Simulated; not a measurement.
YGe2Rh2, a database entry at a rescaled volume

```xyz
5
Lattice="0.0000 4.1029 0.0000 4.1029 0.0000 0.0000 2.0514 2.0514 -5.1033" Properties=species:S:1:pos:R:3 pbc="T T T"
Y     0.0000    0.0000    0.0000
Ge    2.0514    2.0514   -1.2452
Ge    4.1029    4.1029   -3.8581
Rh    2.0514    4.1029   -2.5517
Rh    4.1029    2.0514   -2.5517
```

Level: PBE, with U_eff = 0.64 eV on Rh d (all-electron-ortho-atomic projectors), spin-orbit coupling; 420 eV; 6×6×6 Γ-centred mesh; fermi-dirac occupations (width 0.1 eV); the program, fixed geometry.

The state carries no moments; the state need not be the lowest.

Question: Which atom feels the largest force, and which way?

Answer: The largest is on Ge2 (and as large on other atoms): 0.22 eV/Å, components (0.00, 0.00, 0.22). It makes 122° with the line to a nearest neighbour, Rh4 at 2.43 Å.

Question: Give the Bader charges.

Answer: Bader charges in e: Y +1.68, Ge -0.13, Rh -0.71. In the mean Y gives up most and Rh takes most.

Question: What does the stress say?

Answer: The pressure is 5.1 GPa (compression positive), so with the atoms held at these fractions the cell would first expand.

Question: Metal or insulator?

Answer: It is a metal, with about 2.1 states/eV a cell as the mean within 0.25 eV of the Fermi level, mostly Rh d (43 %), Y d (29 %) and Ge p (21 %).

Origin: a database entry at a rescaled volume. Caveats: the SCF threshold is loose for a stress.

The run behind this (5 atoms in its input) took 3.7 min of wall time on 2 threads (processor not recorded). The program was a development build.
